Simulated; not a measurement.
**CdSe: energies, forces and stress near the listed structure**

How do energy, forces, pressure and gap of CdSe change under random distortions, further strains and shifts, swapped elements, distortions that keep the symmetry? Each case is one self-consistent run.

Computed with an electronic-structure code (DFT PBE, scalar-relativistic, plane waves, PAW, unless a step's input says otherwise).

### Step 1. The structure to begin with

It takes space group F-43m (No. 216, cubic). Conventional cell: a = 6.141 Å, b = 6.141 Å, c = 6.141 Å, α = 90.00°, β = 90.00°, γ = 90.00°. Around Cd (site symmetry -43m) lie 4 Se at 2.66 Å. Se (site symmetry -43m) is surrounded by 4 Cd at 2.66 Å.

As a file:

```
Cd Se
1.0
     0.00000    3.07027    3.07027
     3.07027    0.00000    3.07027
     3.07027    3.07027    0.00000
Cd Se
1 1
Direct
  0.00000 0.00000 0.00000
  0.75000 0.75000 0.75000
```

The structure comes from the Materials Project (structure only).

### Step 2. A change within the space group

What differs from the listed cell: strain xx, yy, zz, yz, xz, xy = -3.5, -3.5, -3.5, +0.0, +0.0, +0.0 %.

Contents of input.yaml:

```yaml
crystal:
  lattice:
    - [0.0, 2.9640705178, 2.9640705178]
    - [2.9640705178, 0.0, 2.9640705178]
    - [2.9640705178, 2.9640705178, 0.0]
  atoms:
    - { symbol: Cd, position: [0.0, 0.0, 0.0] }
    - { symbol: Se, position: [0.75, 0.75, 0.75] }
basis:
  ecutwfc: 420
kpoints:
  mp_grid: { grid: [10, 10, 10] }
hamiltonian:
  xc: pbe
scf:
  occupations: { method: gaussian, width: 0.05 }
output:
  forces: true
  stress: true
  eigenvalues: true
```

Started as:

```
> dft run input.yaml --threads 1 --pin off --max-ram 1331MiB --backend cpu --events-out ev --progress --plain --runs-dir out
```

Standard output, shortened:

```text
Warning: RAYON_NUM_THREADS=1 ignored (pool sized by the plan → 1); use --threads N
[...]
Pseudopotentials: kind: paw
Pseudopotential: Cd, paw, valence charge 20, recommended cutoff 420 eV (normal), Cd.paw
Pseudopotential: Se, paw, valence charge 16, recommended cutoff 420 eV (normal), Se.paw
Functional definition: PBE
[...]
Crystal: 2 atoms, lattice volume = 52.083 Å³
Basis set: ecut = 420 eV, 965 PW (Γ), exchange–correlation on 60×60×60 points (8 copies of the dense FFT grid, shifted against one another)
Bands: 22, of which v1, the nominal top of the filled ones, is band 18 counted from 1 (17 counted from 0)
Symmetry: 24 space group operations
Space group: F-43m (ITA 216), of the structure as read, at distance tolerance 3.7e-5 Å
k-points: 47 of 1000 (time reversal used)
[...]
SCF iter   1: F=—  HF=-13724.631570 eV  |F-HF|=—  |Δ(HF+E_count)|=         —  Δρ=8.39e-4  dr2=6.65e-4  ethr=1.77e-3  ⟨swp⟩=5.9  Hψ=4463  notcnv=0
[...]
SCF iter   6: F=-13724.632322 eV  HF=-13724.632322 eV  |F-HF|=2.88e-9  |Δ(HF+E_count)|=   2.49e-8  Δρ=2.19e-6  dr2=1.31e-9  ethr=2.70e-11  ⟨swp⟩=2.0  Hψ=3685  notcnv=0
[...]
SCF converged after 6 iterations
Free energy (F): -13724.632322 eV
[...]
E sigma→0 (E₀):  -13724.632322 eV
Fermi energy:    9.028536 eV
[...]
--- Forces (eV/Å), atoms counted from 1 ---
  atom   1  Cd    -0.00000000    -0.00000000    -0.00000000
  atom   2  Se     0.00000000     0.00000000    -0.00000000
[...]
--- Stress (GPa, compression-positive) ---
        8.088590       0.000000      -0.000000
        0.000000       8.088590       0.000000
       -0.000000       0.000000       8.088590
  P = ⅓ Tr σ = 8.0886 GPa (80.886 kbar)
--- Band table (eV; the first three rows and the last of 47) ---
  k-point 0: bands = ["-93.1588", "-54.2305", "-54.2305", "-54.2305", "-38.1859", "-38.1859", "-38.1859", "-38.1813", "-38.1813", "-4.4153", "0.4215", "0.4215", "0.4215", "0.8871", "0.8871", "8.6444", "8.6444", "8.6444", "9.4092", "14.5794", "14.5794", "14.5794"]
[...]
```

Run time: 7.5 s. Hardware: 1 thread of an Arm CPU, shared host; peak memory 0.42 GiB.

### Step 3. A distortion that keeps the symmetry

Against the listed cell: strain xx, yy, zz, yz, xz, xy = -3.4, -3.4, -3.4, +0.0, +0.0, +0.0 %.

input.yaml: that of step 2 with these lines changed.

```diff
@@ -2,5 +2,5 @@
   lattice:
-    - [0.0, 2.9640705178, 2.9640705178]
-    - [2.9640705178, 0.0, 2.9640705178]
-    - [2.9640705178, 2.9640705178, 0.0]
+    - [0.0, 2.9646538694, 2.9646538694]
+    - [2.9646538694, 0.0, 2.9646538694]
+    - [2.9646538694, 2.9646538694, 0.0]
   atoms:
```

Started as:

```
> dft run input.yaml --threads 1 --pin off --max-ram 1331MiB --backend cpu --events-out ev --progress --plain --runs-dir out
```

Standard output, shortened:

```text
Warning: RAYON_NUM_THREADS=1 ignored (pool sized by the plan → 1); use --threads N
[...]
[... 4 set-up lines as earlier in the session ...]
[...]
Crystal: 2 atoms, lattice volume = 52.114 Å³
Basis set: ecut = 420 eV, 965 PW (Γ), exchange–correlation on 60×60×60 points (8 copies of the dense FFT grid, shifted against one another)
Bands: 22, of which v1, the nominal top of the filled ones, is band 18 counted from 1 (17 counted from 0)
[... 2 set-up lines as earlier in the session ...]
k-points: 47 of 1000 (time reversal used)
[...]
SCF iter   1: F=—  HF=-13724.633113 eV  |F-HF|=—  |Δ(HF+E_count)|=         —  Δρ=8.40e-4  dr2=6.68e-4  ethr=1.77e-3  ⟨swp⟩=5.9  Hψ=4464  notcnv=0
[...]
SCF iter   6: F=-13724.633868 eV  HF=-13724.633868 eV  |F-HF|=2.91e-9  |Δ(HF+E_count)|=   2.53e-8  Δρ=2.20e-6  dr2=1.32e-9  ethr=2.72e-11  ⟨swp⟩=2.0  Hψ=3673  notcnv=0
[...]
SCF converged after 6 iterations
Free energy (F): -13724.633868 eV
[...]
E sigma→0 (E₀):  -13724.633868 eV
Fermi energy:    9.018584 eV
[...]
--- Forces (eV/Å), atoms counted from 1 ---
  atom   1  Cd    -0.00000000     0.00000000     0.00000000
  atom   2  Se     0.00000000    -0.00000000     0.00000000
[...]
--- Stress (GPa, compression-positive) ---
        8.041493      -0.000000      -0.000000
        0.000000       8.041493       0.000000
       -0.000000       0.000000       8.041493
  P = ⅓ Tr σ = 8.0415 GPa (80.415 kbar)
--- Band table (eV; the first three rows and the last of 47) ---
  k-point 0: bands = ["-93.1666", "-54.2383", "-54.2383", "-54.2383", "-38.1938", "-38.1938", "-38.1938", "-38.1892", "-38.1892", "-4.4209", "0.4147", "0.4147", "0.4147", "0.8796", "0.8796", "8.6350", "8.6350", "8.6350", "9.3986", "14.5702", "14.5702", "14.5702"]
[...]
```

Run time: 7.5 s. Hardware: 1 thread of an Arm CPU, shared host; peak memory 0.42 GiB.

### Step 4. A random distortion, cell strained

The change: strain xx, yy, zz, yz, xz, xy = -1.6, -3.0, -3.2, +0.9, -0.8, +0.5 %; atoms moved by 0.15 Å root mean square, at most 0.15 Å.

Contents of input.yaml:

```yaml
crystal:
  lattice:
    - [-0.0075835699, 3.0057033953, 2.9988259878]
    - [2.9971680414, 0.0435671483, 2.9476752696]
    - [3.0362525937, 2.9936372295, 0.0044825959]
  atoms:
    - { symbol: Cd, position: [0.0300087497, 0.0150100747, -0.0336370937] }
    - { symbol: Se, position: [0.7199912503, 0.7349899253, 0.7836370937] }
basis:
  ecutwfc: 420
kpoints:
  mp_grid: { grid: [10, 10, 10] }
hamiltonian:
  xc: pbe
scf:
  occupations: { method: gaussian, width: 0.05 }
output:
  forces: true
  stress: true
  eigenvalues: true
```

Started as:

```
> dft run input.yaml --threads 1 --pin off --max-ram 1331MiB --backend cpu --events-out ev --progress --plain --runs-dir out
```

Standard output, shortened:

```text
Warning: RAYON_NUM_THREADS=1 ignored (pool sized by the plan → 1); use --threads N
[...]
[... 4 set-up lines as earlier in the session ...]
[...]
Crystal: 2 atoms, lattice volume = 53.437 Å³
Basis set: ecut = 420 eV, 1031 PW (Γ), exchange–correlation on 60×60×60 points (8 copies of the dense FFT grid, shifted against one another)
Bands: 22, of which v1, the nominal top of the filled ones, is band 18 counted from 1 (17 counted from 0)
Symmetry: 1 space group operations
Space group: P1 (ITA 1), of the structure as read, at distance tolerance 3.8e-5 Å
k-points: 504 of 1000 (time reversal used)
[...]
SCF iter   1: F=—  HF=-13724.443425 eV  |F-HF|=—  |Δ(HF+E_count)|=         —  Δρ=1.05e-3  dr2=1.05e-3  ethr=1.77e-3  ⟨swp⟩=6.0  Hψ=48112  notcnv=0
[...]
SCF iter   6: F=-13724.444104 eV  HF=-13724.444104 eV  |F-HF|=6.30e-9  |Δ(HF+E_count)|=   1.47e-7  Δρ=2.91e-6  dr2=2.50e-9  ethr=2.42e-10  ⟨swp⟩=2.6  Hψ=38432  notcnv=0
[...]
SCF converged after 6 iterations
Free energy (F): -13724.444104 eV
[...]
E sigma→0 (E₀):  -13724.444104 eV
Fermi energy:    8.684188 eV
[...]
--- Forces (eV/Å), atoms counted from 1 ---
  atom   1  Cd     0.42145645    -0.26498075    -1.57291654
  atom   2  Se    -0.42146823     0.26497957     1.57295213
[...]
--- Stress (GPa, compression-positive) ---
        8.770022      -7.751472      -0.056693
       -7.751472       9.138252       1.717759
       -0.056693       1.717759       6.626838
  P = ⅓ Tr σ = 8.1784 GPa (81.784 kbar)
--- Band table (eV; the first three rows and the last of 504) ---
  k-point 0: bands = ["-93.5997", "-54.6827", "-54.6705", "-54.6611", "-38.5475", "-38.5423", "-38.5147", "-38.4892", "-38.4867", "-4.7656", "-0.1615", "0.0200", "0.2270", "0.4449", "0.4875", "7.9775", "8.2369", "8.3075", "9.0609", "14.1177", "14.2512", "14.5880"]
[...]
```

Wall time 82 s (1 thread of an Arm CPU, shared host); peak memory 0.84 GiB.

Sizes of the forces (eV/Å): Cd1 1.65, Se2 1.65.

### Step 5. One element swapped, cell strained: Cd → Mg, first probe

What differs from the listed cell: Mg takes all sites of Cd, and lengths are scaled by 0.993 as a first guess of the size; strain xx, yy, zz, yz, xz, xy = +2.5, +2.5, +2.5, +0.0, +0.0, +0.0 %.

Contents of input.yaml:

```yaml
crystal:
  lattice:
    - [0.0, 3.1267602113, 3.1267602113]
    - [3.1267602113, 0.0, 3.1267602113]
    - [3.1267602113, 3.1267602113, 0.0]
  atoms:
    - { symbol: Mg, position: [0.0, 0.0, 0.0] }
    - { symbol: Se, position: [0.75, 0.75, 0.75] }
basis:
  ecutwfc: 420
kpoints:
  mp_grid: { grid: [6, 6, 6] }
hamiltonian:
  xc: pbe
scf:
  occupations: { method: gaussian, width: 0.1 }
output:
  forces: true
  stress: true
  eigenvalues: true
```

Started as:

```
> dft run input.yaml --threads 1 --pin off --max-ram 1331MiB --backend cpu --events-out ev --progress --plain --runs-dir out
```

Standard output, shortened:

```text
[...]
SCF converged after 6 iterations
Free energy (F): -7395.280823 eV
[...]
E sigma→0 (E₀):  -7395.280823 eV
Fermi energy:    3.889592 eV
[...]
--- Forces (eV/Å), atoms counted from 1 ---
  atom   1  Mg    -0.00000000     0.00000000     0.00000000
  atom   2  Se     0.00000000    -0.00000000    -0.00000000
[...]
--- Stress (GPa, compression-positive) ---
       -4.384324       0.000000      -0.000000
       -0.000000      -4.384324       0.000000
       -0.000000       0.000000      -4.384324
  P = ⅓ Tr σ = -4.3843 GPa (-43.843 kbar)
--- Band table (eV; the first three rows and the last of 16) ---
  k-point 0: bands = ["-71.9218", "-42.6594", "-42.6594", "-42.6594", "-42.6568", "-42.6568", "-38.6754", "-38.6754", "-38.6754", "-8.3177", "2.8686", "2.8686", "2.8686", "4.9052", "9.6098", "9.6098", "9.6098"]
[...]
```

Run time: 2.8 s. Hardware: 1 thread of an Arm CPU, shared host; peak memory 0.36 GiB.

### Step 6. One element swapped, cell strained: Cd → Mg

input.yaml: that of step 5 with these lines changed.

```diff
@@ -11,3 +11,3 @@
 kpoints:
-  mp_grid: { grid: [6, 6, 6] }
+  mp_grid: { grid: [8, 8, 8] }
 hamiltonian:
@@ -15,3 +15,3 @@
 scf:
-  occupations: { method: gaussian, width: 0.1 }
+  occupations: { method: gaussian, width: 0.02 }
 output:
@@ -20 +20,2 @@
   eigenvalues: true
+  populations: true
```

Started as:

```
> dft run input.yaml --threads 1 --pin off --max-ram 1331MiB --backend cpu --events-out ev --progress --plain --runs-dir out
```

Standard output, shortened:

```text
Warning: RAYON_NUM_THREADS=1 ignored (pool sized by the plan → 1); use --threads N
[...]
[... 1 set-up line as earlier in the session ...]
Pseudopotential: Mg, paw, valence charge 10, recommended cutoff 420 eV (normal), Mg.paw
[... 2 set-up lines as earlier in the session ...]
[...]
Crystal: 2 atoms, lattice volume = 61.138 Å³
Basis set: ecut = 420 eV, 1243 PW (Γ), exchange–correlation on 60×60×60 points (8 copies of the dense FFT grid, shifted against one another)
Bands: 17, of which v1, the nominal top of the filled ones, is band 13 counted from 1 (12 counted from 0)
[... 1 set-up line as earlier in the session ...]
Space group: F-43m (ITA 216), of the structure as read, at distance tolerance 3.9e-5 Å
k-points: 29 of 512 (time reversal used)
[...]
SCF converged after 6 iterations
Free energy (F): -7395.281602 eV
[...]
E sigma→0 (E₀):  -7395.281602 eV
Fermi energy:    3.886231 eV
[...]
--- Forces (eV/Å), atoms counted from 1 ---
  atom   1  Mg    -0.00000000     0.00000000    -0.00000000
  atom   2  Se     0.00000000    -0.00000000     0.00000000
[...]
--- Stress (GPa, compression-positive) ---
       -4.386387       0.000000      -0.000000
        0.000000      -4.386387       0.000000
       -0.000000       0.000000      -4.386387
  P = ⅓ Tr σ = -4.3864 GPa (-43.864 kbar)
--- Band table (eV; the first three rows and the last of 29) ---
  k-point 0: bands = ["-71.9211", "-42.6614", "-42.6614", "-42.6614", "-42.6588", "-42.6588", "-38.6747", "-38.6747", "-38.6747", "-8.3189", "2.8676", "2.8676", "2.8676", "4.9047", "9.6096", "9.6096", "9.6096"]
[...]
--- Löwdin populations: 2 sites ---
  site symbol       q [e]
     0     Mg      8.6308
     1     Se     17.2366
  spilling = 0.005097 (of n_electrons = 26.000000)
```

Run time: 6 s. Hardware: 1 thread of an Arm CPU, shared host; peak memory 0.39 GiB.

By site:

```tsv
atom	Löwdin electrons
Mg1	8.63
Se2	17.24
```

### Step 7. Random moves and strain, cell strained

What differs from the listed cell: strain xx, yy, zz, yz, xz, xy = -0.4, -0.9, -0.7, +0.2, -0.5, +0.3 %; atoms moved by 0.03 Å root mean square, at most 0.03 Å.

Contents of input.yaml:

```yaml
crystal:
  lattice:
    - [-0.0055878936, 3.0489635165, 3.0559023294]
    - [3.0419632981, 0.0158118967, 3.0345025391]
    - [3.0670781166, 3.0526785446, -0.0093029217]
  atoms:
    - { symbol: Cd, position: [0.0003664171, -0.0028287403, -0.0052617502] }
    - { symbol: Se, position: [0.7496335829, 0.7528287403, 0.7552617502] }
basis:
  ecutwfc: 420
kpoints:
  mp_grid: { grid: [10, 10, 10] }
hamiltonian:
  xc: pbe
scf:
  occupations: { method: gaussian, width: 0.05 }
output:
  forces: true
  stress: true
  eigenvalues: true
```

Started as:

```
> dft run input.yaml --threads 1 --pin off --max-ram 1331MiB --backend cpu --events-out ev --progress --plain --runs-dir out
```

Standard output, shortened:

```text
Warning: RAYON_NUM_THREADS=1 ignored (pool sized by the plan → 1); use --threads N
[...]
[... 4 set-up lines as earlier in the session ...]
[...]
Crystal: 2 atoms, lattice volume = 56.744 Å³
Basis set: ecut = 420 eV, 1097 PW (Γ), exchange–correlation on 60×60×60 points (8 copies of the dense FFT grid, shifted against one another)
Bands: 22, of which v1, the nominal top of the filled ones, is band 18 counted from 1 (17 counted from 0)
[... 2 set-up lines as earlier in the session ...]
k-points: 504 of 1000 (time reversal used)
[...]
SCF iter   1: F=—  HF=-13724.767044 eV  |F-HF|=—  |Δ(HF+E_count)|=         —  Δρ=1.02e-3  dr2=1.24e-3  ethr=1.77e-3  ⟨swp⟩=5.9  Hψ=47717  notcnv=0
[...]
SCF iter   6: F=-13724.767550 eV  HF=-13724.767550 eV  |F-HF|=1.58e-8  |Δ(HF+E_count)|=   5.64e-7  Δρ=3.89e-6  dr2=7.94e-9  ethr=2.78e-10  ⟨swp⟩=5.2  Hψ=46553  notcnv=0
[...]
SCF converged after 6 iterations
Free energy (F): -13724.767550 eV
[...]
E sigma→0 (E₀):  -13724.767550 eV
Fermi energy:    7.668121 eV
[...]
--- Forces (eV/Å), atoms counted from 1 ---
  atom   1  Cd     0.21916507     0.21625214     0.06335848
  atom   2  Se    -0.21917834    -0.21626519    -0.06336174
[...]
--- Stress (GPa, compression-positive) ---
        2.364473       0.086828       1.022482
        0.086828       2.455690       0.749646
        1.022482       0.749646       2.450424
  P = ⅓ Tr σ = 2.4235 GPa (24.235 kbar)
--- Band table (eV; the first three rows and the last of 504) ---
  k-point 0: bands = ["-94.2606", "-55.3307", "-55.3299", "-55.3293", "-39.2898", "-39.2867", "-39.2823", "-39.2771", "-39.2762", "-5.1966", "-0.5863", "-0.5460", "-0.5189", "-0.1848", "-0.1838", "7.3093", "7.3485", "7.3882", "7.9481", "13.2161", "13.3036", "13.3855"]
[...]
```

It took 88 s on 1 thread of an Arm CPU, shared host; peak memory 0.86 GiB.

Sizes of the forces (eV/Å): Cd1 0.31, Se2 0.31.

### Step 8. Substitution of an element, cell strained: Cd → Mg, first probe

The change: Mg takes all sites of Cd, and lengths are scaled by 0.993 as a first guess of the size; strain xx, yy, zz, yz, xz, xy = -2.3, -2.3, -2.3, +0.0, +0.0, +0.0 %.

Contents of input.yaml:

```yaml
crystal:
  lattice:
    - [0.0, 2.9803615164, 2.9803615164]
    - [2.9803615164, 0.0, 2.9803615164]
    - [2.9803615164, 2.9803615164, 0.0]
  atoms:
    - { symbol: Mg, position: [0.0, 0.0, 0.0] }
    - { symbol: Se, position: [0.75, 0.75, 0.75] }
basis:
  ecutwfc: 420
kpoints:
  mp_grid: { grid: [6, 6, 6] }
hamiltonian:
  xc: pbe
scf:
  occupations: { method: gaussian, width: 0.1 }
output:
  forces: true
  stress: true
  eigenvalues: true
```

Started as:

```
> dft run input.yaml --threads 1 --pin off --max-ram 1331MiB --backend cpu --events-out ev --progress --plain --runs-dir out
```

Standard output, shortened:

```text
Warning: RAYON_NUM_THREADS=1 ignored (pool sized by the plan → 1); use --threads N
[...]
[... 4 set-up lines as earlier in the session ...]
[...]
Crystal: 2 atoms, lattice volume = 52.946 Å³
Basis set: ecut = 420 eV, 1037 PW (Γ), exchange–correlation on 60×60×60 points (8 copies of the dense FFT grid, shifted against one another)
Bands: 17, of which v1, the nominal top of the filled ones, is band 13 counted from 1 (12 counted from 0)
[... 1 set-up line as earlier in the session ...]
Space group: F-43m (ITA 216), of the structure as read, at distance tolerance 3.8e-5 Å
k-points: 16 of 216 (time reversal used)
[...]
SCF iter   1: F=—  HF=-7395.389724 eV  |F-HF|=—  |Δ(HF+E_count)|=         —  Δρ=5.52e-4  dr2=1.73e-4  ethr=1.77e-3  ⟨swp⟩=5.2  Hψ=1332  notcnv=0
[...]
SCF iter   6: F=-7395.389171 eV  HF=-7395.389171 eV  |F-HF|=2.38e-9  |Δ(HF+E_count)|=   3.12e-8  Δρ=2.70e-6  dr2=2.66e-9  ethr=1.52e-10  ⟨swp⟩=2.2  Hψ=1048  notcnv=0
[...]
SCF converged after 6 iterations
Free energy (F): -7395.389171 eV
[...]
E sigma→0 (E₀):  -7395.389171 eV
Fermi energy:    5.410586 eV
[...]
--- Forces (eV/Å), atoms counted from 1 ---
  atom   1  Mg    -0.00000000     0.00000000     0.00000000
  atom   2  Se     0.00000000     0.00000000     0.00000000
[...]
--- Stress (GPa, compression-positive) ---
        0.810964       0.000000      -0.000000
       -0.000000       0.810964       0.000000
       -0.000000       0.000000       0.810964
  P = ⅓ Tr σ = 0.8110 GPa (8.110 kbar)
--- Band table (eV; the first three rows and the last of 16) ---
  k-point 0: bands = ["-70.2874", "-41.4103", "-41.4103", "-41.4103", "-41.4060", "-41.4060", "-37.0414", "-37.0414", "-37.0414", "-7.4824", "4.1002", "4.1002", "4.1002", "6.7168", "11.2137", "11.2137", "11.2137"]
[...]
```

Wall time 2.4 s (1 thread of an Arm CPU, shared host); peak memory 0.35 GiB.

### Step 9. Substitution of an element, cell strained: Cd → Mg

input.yaml: that of step 8 with these lines changed.

```diff
@@ -11,3 +11,3 @@
 kpoints:
-  mp_grid: { grid: [6, 6, 6] }
+  mp_grid: { grid: [8, 8, 8] }
 hamiltonian:
@@ -15,3 +15,3 @@
 scf:
-  occupations: { method: gaussian, width: 0.1 }
+  occupations: { method: gaussian, width: 0.02 }
 output:
```

Started as:

```
> dft run input.yaml --threads 1 --pin off --max-ram 1331MiB --backend cpu --events-out ev --progress --plain --runs-dir out
```

Standard output, shortened:

```text
Warning: RAYON_NUM_THREADS=1 ignored (pool sized by the plan → 1); use --threads N
[...]
[... 4 set-up lines as earlier in the session ...]
[...]
Crystal: 2 atoms, lattice volume = 52.946 Å³
Basis set: ecut = 420 eV, 1037 PW (Γ), exchange–correlation on 60×60×60 points (8 copies of the dense FFT grid, shifted against one another)
Bands: 17, of which v1, the nominal top of the filled ones, is band 13 counted from 1 (12 counted from 0)
[... 2 set-up lines as earlier in the session ...]
k-points: 29 of 512 (time reversal used)
[...]
SCF iter   1: F=—  HF=-7395.390311 eV  |F-HF|=—  |Δ(HF+E_count)|=         —  Δρ=5.72e-4  dr2=1.88e-4  ethr=1.77e-3  ⟨swp⟩=6.0  Hψ=2448  notcnv=0
[...]
SCF iter   6: F=-7395.390115 eV  HF=-7395.390115 eV  |F-HF|=1.07e-8  |Δ(HF+E_count)|=   2.07e-7  Δρ=5.71e-6  dr2=1.02e-8  ethr=3.85e-10  ⟨swp⟩=7.0  Hψ=2330  notcnv=0
[...]
SCF converged after 6 iterations
Free energy (F): -7395.390115 eV
[...]
E sigma→0 (E₀):  -7395.390115 eV
Fermi energy:    5.407753 eV
[...]
--- Forces (eV/Å), atoms counted from 1 ---
  atom   1  Mg    -0.00000000     0.00000000    -0.00000000
  atom   2  Se     0.00000000    -0.00000000     0.00000000
[...]
--- Stress (GPa, compression-positive) ---
        0.806371      -0.000000      -0.000000
       -0.000000       0.806371       0.000000
       -0.000000       0.000000       0.806371
  P = ⅓ Tr σ = 0.8064 GPa (8.064 kbar)
--- Band table (eV; the first three rows and the last of 29) ---
  k-point 0: bands = ["-70.2868", "-41.4123", "-41.4123", "-41.4123", "-41.4081", "-41.4081", "-37.0407", "-37.0407", "-37.0407", "-7.4836", "4.0991", "4.0991", "4.0991", "6.7162", "11.2134", "11.2134", "11.2134"]
[...]
```

It took 3.9 s on 1 thread of an Arm CPU, shared host; peak memory 0.37 GiB.

### Step 10. All points side by side

| step | case | energy (meV/atom) | pressure (GPa) | largest force (eV/Å) | gap on the mesh (eV) |
| --- | --- | --- | --- | --- | --- |
| 2 | a change within the space group | +0.0 | 8.1 | 0.00 | 0.76 |
| 3 | a distortion that keeps the symmetry | -0.8 | 8.0 | 0.00 | 0.76 |
| 4 | a random distortion, cell strained | +94.1 | 8.2 | 1.65 | 0.75 |
| 6 | one element swapped, cell strained: Cd → Mg | n/a | -4.4 | 0.00 | 2.04 |
| 7 | random moves and strain, cell strained | -67.6 | 2.4 | 0.31 | 0.56 |
| 9 | substitution of an element, cell strained: Cd → Mg | n/a | 0.8 | 0.00 | 2.62 |

Energies are counted from step 2, with the smearing taken to zero. Other atoms or functionals have another zero of energy (n/a). 

Among the distorted cells of the listed formula and level the largest force, 1.65 eV/Å, comes in step 4, shared by 2 atoms. Among the distorted cells of the listed formula and level the gap runs from 0.56 eV to 0.76 eV.

These are semilocal Kohn-Sham gaps, which aren't the measured quantity. Such gaps usually fall short of the measured ones.
